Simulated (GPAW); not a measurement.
# InRh (Pm-3m) in GPAW: equation of state with r2SCAN

Aim: the equation of state of InRh with r2SCAN.

All numbers are computed with GPAW 26.7.0; they aren't measurements. Logs are shortened: lines on timing, memory, paths and dates and some standing lists are left out, and cuts for length are marked. The log counts tension as positive stress, the text compression.

## 1. Starting point

It takes space group Pm-3m (No. 221, cubic). Conventional cell: a = 3.196 Å, b = 3.196 Å, c = 3.196 Å, α = 90.00°, β = 90.00°, γ = 90.00°. In (site symmetry m-3m) is surrounded by 8 Rh at 2.77 Å. Around Rh (site symmetry m-3m) lie 8 In at 2.77 Å.

## 2. Equation of state, r2SCAN

File run.py:

```python
from ase import Atoms
from ase.eos import EquationOfState
from ase.io import Trajectory
from ase.units import GPa
from gpaw import GPAW, PW

atoms = Atoms(['In', 'Rh'],
              cell=[[3.196, 0.0, 0.0],
                    [0.0, 3.196, 0.0],
                    [0.0, 0.0, 3.196]],
              scaled_positions=[[0.5, 0.5, 0.5],
                                [0.0, 0.0, 0.0]],
              pbc=True)

traj = Trajectory('eos.traj', 'w')
volumes, energies = [], []
for x in [0.94, 0.96, 0.98, 1.0, 1.02, 1.04, 1.06]:
    a = atoms.copy()
    a.set_cell(atoms.cell * x**(1 / 3), scale_atoms=True)
    calc = GPAW(mode=PW(600),
                xc='MGGA_X_R2SCAN+MGGA_C_R2SCAN',
                kpts={'size': (8, 8, 8), 'gamma': True},
                occupations={'name': 'fermi-dirac', 'width': 0.05},
                nbands=25,
                convergence={'density': 1e-05, 'energy': 1e-05},
                maxiter=150,
                txt=f'eos-{x:.2f}.txt')
    a.calc = calc
    energies.append(a.get_potential_energy(force_consistent=True))
    volumes.append(a.get_volume())
    p = -a.get_stress()[:3].mean() / GPa
    calc.write(f'eos-{x:.2f}.gpw')
    traj.write(a)
    print(f'{x:.2f} {volumes[-1]:10.4f} A^3 {energies[-1]:14.6f} eV {p:9.3f} GPa', flush=True)

v0, e0, B = EquationOfState(volumes, energies, eos='birchmurnaghan').fit()
print(f'V0 = {v0:.4f} A^3, E0 = {e0:.6f} eV, B0 = {B / GPa:.2f} GPa')
```

Potentials or basis: GPAW PAW data sets (gpaw-data 1.2.1), pw.

Command:

```console
$ OMP_NUM_THREADS=1 python run.py
```

What it wrote:

```text
__  _  _
 | _ |_)|_||  |
 |__||  | ||/\| - 26.7.0

Input parameters:
  mode=PW(ecut=600.0),
  convergence={'density': 1e-05, 'energy': 1e-05},
  kpts=MonkhorstPack(size=(8, 8, 8), gamma=True),
  maxiter=150,
  nbands=25,
  occupations=Occupations(name='fermi-dirac', width=0.05),
  xc=XC(name='MGGA_X_R2SCAN+MGGA_C_R2SCAN')

Diagonalizing LCAO Hamiltonian
Converting LCAO to pw mode
   .-------.
  /|       |
 * |       |
 | |  In   |
 | .-------.
 |/       /
 Rh------*

Atoms  # Å, Bohr magnetons
|   | symbol |        x |        y |        z |    initial magnetic moments |
|---|--------|----------|----------|----------|-----------------------------|
| 0 |     In | 1.565379 | 1.565379 | 1.565379 | ( 0.0000,  0.0000,  0.0000) |
| 1 |     Rh | 0.000000 | 0.000000 | 0.000000 | ( 0.0000,  0.0000,  0.0000) |

Unit cell  # Å
| periodic |        x |        y |        z |  lengths |    angles |
|----------|----------|----------|----------|----------|-----------|
|      yes | 3.130757 | 0.000000 | 0.000000 | 3.130757 | 90.000000 |
|      yes | 0.000000 | 3.130757 | 0.000000 | 3.130757 | 90.000000 |
|      yes | 0.000000 | 0.000000 | 3.130757 | 3.130757 | 90.000000 |

Number of symmetries: 48
Symmetry operations  # r_c * U_cc + t_c -> r_c
|    | kind |            matrix            |
|----|------|------------------------------|
|  0 |  E   |  1, 0, 0,  0, 1, 0,  0, 0, 1 |
|  1 |  σ   |  1, 0, 0,  0, 1, 0,  0, 0,-1 |
|  2 |  σ   |  1, 0, 0,  0, 0, 1,  0, 1, 0 |
|  3 |  C4  |  1, 0, 0,  0, 0, 1,  0,-1, 0 |
|  4 |  C4  |  1, 0, 0,  0, 0,-1,  0, 1, 0 |
|  5 |  σ   |  1, 0, 0,  0, 0,-1,  0,-1, 0 |
|  6 |  σ   |  1, 0, 0,  0,-1, 0,  0, 0, 1 |
|  7 |  C2  |  1, 0, 0,  0,-1, 0,  0, 0,-1 |
|  8 |  σ   |  0, 1, 0,  1, 0, 0,  0, 0, 1 |
|  9 |  C2  |  0, 1, 0,  1, 0, 0,  0, 0,-1 |
| 10 |  C3  |  0, 1, 0,  0, 0, 1,  1, 0, 0 |
| 11 |  S6  |  0, 1, 0,  0, 0, 1, -1, 0, 0 |
| 12 |  S6  |  0, 1, 0,  0, 0,-1,  1, 0, 0 |
| 13 |  C3  |  0, 1, 0,  0, 0,-1, -1, 0, 0 |
| 14 |  C4  |  0, 1, 0, -1, 0, 0,  0, 0, 1 |
| 15 |  S4  |  0, 1, 0, -1, 0, 0,  0, 0,-1 |
| 16 |  C3  |  0, 0, 1,  1, 0, 0,  0, 1, 0 |
| 17 |  S6  |  0, 0, 1,  1, 0, 0,  0,-1, 0 |
| 18 |  σ   |  0, 0, 1,  0, 1, 0,  1, 0, 0 |
| 19 |  C4  |  0, 0, 1,  0, 1, 0, -1, 0, 0 |
| 20 |  C2  |  0, 0, 1,  0,-1, 0,  1, 0, 0 |
| 21 |  S4  |  0, 0, 1,  0,-1, 0, -1, 0, 0 |
| 22 |  S6  |  0, 0, 1, -1, 0, 0,  0, 1, 0 |
| 23 |  C3  |  0, 0, 1, -1, 0, 0,  0,-1, 0 |
| 24 |  S6  |  0, 0,-1,  1, 0, 0,  0, 1, 0 |
| 25 |  C3  |  0, 0,-1,  1, 0, 0,  0,-1, 0 |
| 26 |  C4  |  0, 0,-1,  0, 1, 0,  1, 0, 0 |
| 27 |  σ   |  0, 0,-1,  0, 1, 0, -1, 0, 0 |
| 28 |  S4  |  0, 0,-1,  0,-1, 0,  1, 0, 0 |
| 29 |  C2  |  0, 0,-1,  0,-1, 0, -1, 0, 0 |
| 30 |  C3  |  0, 0,-1, -1, 0, 0,  0, 1, 0 |
| 31 |  S6  |  0, 0,-1, -1, 0, 0,  0,-1, 0 |
| 32 |  C4  |  0,-1, 0,  1, 0, 0,  0, 0, 1 |
| 33 |  S4  |  0,-1, 0,  1, 0, 0,  0, 0,-1 |
| 34 |  S6  |  0,-1, 0,  0, 0, 1,  1, 0, 0 |
| 35 |  C3  |  0,-1, 0,  0, 0, 1, -1, 0, 0 |
| 36 |  C3  |  0,-1, 0,  0, 0,-1,  1, 0, 0 |
| 37 |  S6  |  0,-1, 0,  0, 0,-1, -1, 0, 0 |
| 38 |  σ   |  0,-1, 0, -1, 0, 0,  0, 0, 1 |
| 39 |  C2  |  0,-1, 0, -1, 0, 0,  0, 0,-1 |
| 40 |  σ   | -1, 0, 0,  0, 1, 0,  0, 0, 1 |
| 41 |  C2  | -1, 0, 0,  0, 1, 0,  0, 0,-1 |
| 42 |  C2  | -1, 0, 0,  0, 0, 1,  0, 1, 0 |
| 43 |  S4  | -1, 0, 0,  0, 0, 1,  0,-1, 0 |
| 44 |  S4  | -1, 0, 0,  0, 0,-1,  0, 1, 0 |
| 45 |  C2  | -1, 0, 0,  0, 0,-1,  0,-1, 0 |
| 46 |  C2  | -1, 0, 0,  0,-1, 0,  0, 0, 1 |
| 47 |  i   | -1, 0, 0,  0,-1, 0,  0, 0,-1 |

BZ-sampling:
  Number of BZ points: 512
  Number of IBZ points: 35

  Monkhorst-Pack size: [8, 8, 8]
  Monkhorst-Pack shift: [0.0625, 0.0625, 0.0625]

K-points  # in reciprocal-cell coordinates
|     |                                coordinates |     weight |
|-----|--------------------------------------------|------------|
|   0 | (  0.00000000,   0.00000000,   0.00000000) | 0.00195312 |
|   1 | (  0.12500000,   0.00000000,   0.00000000) | 0.01171875 |
|   2 | (  0.12500000,   0.12500000,   0.00000000) | 0.02343750 |
|   3 | (  0.12500000,   0.12500000,   0.12500000) | 0.01562500 |
|   4 | (  0.25000000,   0.00000000,   0.00000000) | 0.01171875 |
|   5 | (  0.25000000,   0.12500000,   0.00000000) | 0.04687500 |
|   6 | (  0.25000000,   0.12500000,   0.12500000) | 0.04687500 |
|   7 | (  0.25000000,   0.25000000,   0.00000000) | 0.02343750 |
|   8 | (  0.25000000,   0.25000000,   0.12500000) | 0.04687500 |
|   9 | (  0.25000000,   0.25000000,   0.25000000) | 0.01562500 |
| ... |                                            |            |
|  34 | (  0.50000000,   0.50000000,   0.50000000) | 0.00195312 |

Plane wave coefficients: 1064
Cutoff: 600.0 eV

Spin-components: 1 (collinear spins)
Bands:           25
Projectors:      12
Spin-degeneracy: 2
Datatype:        complex128

Parallelization:
  kpt:    1
  domain: 1
  band:   1

Density:
  Valence electrons: 28.0
  Components: 1
  Grid points: [18 18 18]
  Charge: 0.0  # |e|

Potential:
  Grid points: [18 18 18]

species:
  In:
    name:    Indium
    Z:       49.0
    valence: 13
    core:    36
    charge:  0.0  # [|e|]
    compensation charges:
      type: gauss
      rc: 0.36  # [Å]
      lmax: 2
    cutoffs:
      filter: 2.09  # [Å]
      core: 2.48  # [Å]
    projectors
    | kind |    occ | energy [eV] | rcut [Å] |
    |------|--------|-------------|----------|
    |   5s |  2.000 |      -8.203 |    1.185 |
    |   5p |  1.000 |      -2.521 |    1.244 |
    |   4d | 10.000 |     -18.629 |    1.148 |
    |    s |        |      19.008 |    1.185 |
    |    p |        |      24.691 |    1.244 |
    |    d |        |       8.583 |    1.148 |

    Using partial waves for In as LCAO basis

  Rh:
    name:    Rhodium
    Z:       45.0
    valence: 15
    core:    30
    charge:  0.0  # [|e|]
    compensation charges:
      type: gauss
      rc: 0.38  # [Å]
      lmax: 2
    cutoffs:
      filter: 2.48  # [Å]
      core: 2.35  # [Å]
    projectors
    | kind |    occ | energy [eV] | rcut [Å] |
    |------|--------|-------------|----------|
    |   5s |  1.000 |      -4.297 |    1.270 |
    |   4p |  6.000 |     -50.429 |    1.381 |
    |   5p |  0.000 |      -0.852 |    1.381 |
    |   4d |  8.000 |      -5.942 |    1.244 |
    |    s |        |      22.915 |    1.270 |
    |    d |        |      21.270 |    1.244 |

    Using partial waves for Rh as LCAO basis

Reference energy: -290110.066660  # eV

eigensolver:
  PPCG
  Converge bands: occupied
  niter=2

density mixing:
  MSR1-Mixer
  Pratt-step length: 0.05
  Maximum mixing coefficient: 0.75
  Old densities: 10
  SVD Regularization: 0.005
  Good broyden scale: 1.0
  Trust region scale: 1.0
  Backstep threshold: 4.0
  History deletion threshold: 6.0
  Fourier metric: weight=20.0, sigma=0.015

occupation numbers:
  Fermi-Dirac:
    width: 0.0500  # eV

poisson solver:
  ecut: 4800.0  # eV

xc functional:
  name: MGGA_X_R2SCAN+MGGA_C_R2SCAN with 2 nearest neighbor stencil

convergence criteria:
- Maximum integral of absolute [dens]ity change: 1e-05 electrons / valence electron
- Maximum [total energy] change in last 3 cyles: 1e-05 eV / valence electron
- Maximum integral of absolute [eigenst]ate change: 4e-08 eV^2 / valence electron
maximum number of iterations: 150

SCF iterations
|iter     | |      energy | eigst |  dens |
|---------|-|-------------|-------|-------|
|iter:   1| |  -41.645197 | +0.18 |       |
|iter:   2| |  -37.757209 | -1.35 | -1.36 |
|iter:   3| |  -37.741224 | -2.85 | -1.48 |
|iter:   4| |  -37.727198 | -2.65 | -1.56 |
|iter:   5| |  -37.739182 | -2.54 | -1.72 |
|iter:   6| |  -37.746680 | -3.20 | -2.13 |
|iter:   7| |  -37.746356 | -4.85 | -2.56 |
|iter:   8| |  -37.745857 | -4.91 | -2.69 |
|iter:   9| |  -37.745814 | -5.92 | -3.00 |
|iter:  10| |  -37.745768c| -5.68 | -3.16 |
|iter:  11| |  -37.745769c| -7.21 | -4.57 |
|iter:  12| |  -37.745769c| -8.33c| -4.84 |
|iter:  13| |  -37.745769c| -8.32c| -5.36c|

Converged in 13 steps
Energy contributions relative to reference atoms: (reference = -290110.066660)

Energy contributions:
  Kinetic:          36.652121
  Coulomb:         -31.953620
  Zero:             -0.144122
  External:          0.000000
  Xc:              -42.295431
  Entropy:          -0.009435
  Spinorbit:         0.000000
  ----------------------------
  Free energy:     -37.750487
  Extrapolated:    -37.745769

dipole moment: (-9.269739, -9.269739, -9.269739)  # |e|*Ang

Fermi level: 12.128
Eigenvalues  # (at kpt = [0.000, 0.000, 0.000])
| band index |      eig [eV] | occ [0-2] |
|------------|---------------|-----------|
|          0 |       -35.620 |     2.000 |
|        ... |               |           |
|          6 |        -3.092 |     2.000 |
|          7 |        -3.092 |     2.000 |
|          8 |         0.667 |     2.000 |
|          9 |         8.218 |     2.000 |
|         10 |         8.218 |     2.000 |
|         11 |        10.655 |     2.000 |
|         12 |        10.655 |     2.000 |
|         13 |        10.655 |     2.000 |
|         14 |        17.131 |     0.000 |
|         15 |        17.131 |     0.000 |
|         16 |        17.131 |     0.000 |
|         17 |        24.722 |     0.000 |
|         18 |        24.722 |     0.000 |
|         19 |        24.800 |     0.000 |
|         20 |        29.323 |     0.000 |
|         21 |        29.323 |     0.000 |
|        ... |               |           |
|         24 |        37.316 |     0.000 |

No gap
No difference between direct/indirect transitions

Stress tensor  # eV/Ang^3
|         x |         y |         z |
|-----------|-----------|-----------|
| -0.099813 |  0.000000 |  0.000000 |
|  0.000000 | -0.099813 |  0.000000 |
|  0.000000 |  0.000000 | -0.099813 |

# Writing to eos-0.94.gpw (mode='')
```

Run time: 5.5 min. Hardware: 1 thread of Arm Neoverse V2, shared host; peak memory 1.1 GiB.

Results:

| Item | Value |
| --- | --- |
| Equilibrium volume | 16.60 Å³/atom (rough: see the caveat) |
| Bulk modulus | 169 GPa (rough) |

Energy against volume, from the lowest point:
```
volume (Å³/atom)  energy (meV/atom)
          15.343              58.25
          15.670              30.59
          15.996              12.41
          16.323               2.37
          16.649               0.00
          16.976               4.27
          17.302              14.41
```

Caveat: the PAW data sets were made with another functional, which shifts forces and pressure a little.
